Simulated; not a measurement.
SCF settings study, MgO

The cell (2 atoms) is MgO as an experimental structure (space group Fm-3m). The computed pressure is over 10 GPa in size, so the cell is far from the computed equilibrium volume. Source: COD entry 9006476; the sample's temperature and pressure aren't taken into account, and it need not be the stable phase.

```
Mg O
1.0
     0.00000    2.19210    2.19210
     2.19210    0.00000    2.19210
     2.19210    2.19210    0.00000
Mg O
1 1
Direct
  0.00000 0.00000 0.00000
  0.50000 0.50000 0.50000
```

Numbers behind element symbols give the atom's place in this list.

All numbers below come from DFT, r2SCAN, PAW, plane waves, scalar-relativistic (development build ahead of 0.2.0).

```
Plane-wave cutoff : 500 eV
k-point mesh      : 9×9×9 (Γ-centred)
Occupations       : Fermi–Dirac smearing, 0.02 eV
Spin              : off
```

The starting density is a sum of atomic densities corrected by a trained network, so it is already close to self-consistency.

Gaps of semilocal functionals run low against measured ones.

The run was started with:
```sh
dft run input.yaml --threads 2 --pin off --max-ram 5120MiB --backend cpu --events-out ev --progress --plain --runs-dir out
```

Machine: 2 threads of AMD EPYC 9R45 96-Core Processor (Zen 5), on a shared host.

One run per row. The search for lower states is off throughout, and rows that name a mixer don't switch to direct minimisation unless they say so. “A, then B” is a new run with the settings A changed by B. Counts include iterations that the program adds to test a close or to solve more bands, and some failed runs stop two short of their limit.

| settings | iteration limit | outcome | wall time (s) | result against the default run |
| --- | --- | --- | --- | --- |
| default SCF settings | default | converged in 6 iterations | 0.62 | reference |
| density-residual threshold 1e-3 eV | default | converged in 6 iterations | 0.46 | the same free energy, the program's other tests kept it going past the loose threshold |
| cutoff 700 eV | default | converged in 6 iterations | 0.67 | free energy shifted by -2.6 meV/atom |
| linear mixing, β 0.7, Kerker | 100 | converged in 11 iterations | 0.59 | the same free energy |
| fixed occupations | 100 | converged in 6 iterations | 0.53 | free energy unchanged, zero-width estimate unchanged |
| Broyden, β 0.5, history 8, no preconditioner | 100 | converged in 6 iterations | 0.55 | the same free energy |
| linear mixing, β 0.3, no preconditioner | 100 | converged in 16 iterations | 0.78 | the same free energy |
| linear mixing, β 0.05, no preconditioner | 100 | not converged after 100 iterations | 2.7 | slow |
| linear mixing, β 0.05, no preconditioner, then β raised to 0.5 | 100 | converged in 9 iterations | 0.54 | the same free energy |
| linear mixing, β 0.05, no preconditioner, then iteration limit raised to 200 | 200 | converged in 104 iterations | 2.4 | the same free energy |
| linear mixing, β 0.05, no preconditioner, then mixing history raised to 8 | 100 | converged in 9 iterations | 0.57 | the same free energy |
| linear mixing, β 0.05, no preconditioner, then Kerker preconditioner added | 100 | not converged after 100 iterations | 2.8 | slow |
| linear mixing, β 0.1, no preconditioner | 100 | converged in 52 iterations | 1.4 | the same free energy |
| Anderson, β 0.8, backtracking line search | 100 | converged in 6 iterations | 0.55 | the same free energy |
| k-point mesh 5x5x5 | 100 | converged in 6 iterations | 0.44 | free energy shifted by +0.8 meV/atom |

With the default settings (MSR1 mixing, preconditioner none) the run converges, with a gap of 4.50 eV on the k-mesh. At the default threshold and band count the same state takes 6 iterations at best (“default SCF settings”) and 104 at worst (“linear mixing, β 0.05, no preconditioner, then iteration limit raised to 200”). 2 of 15 runs gave no result.
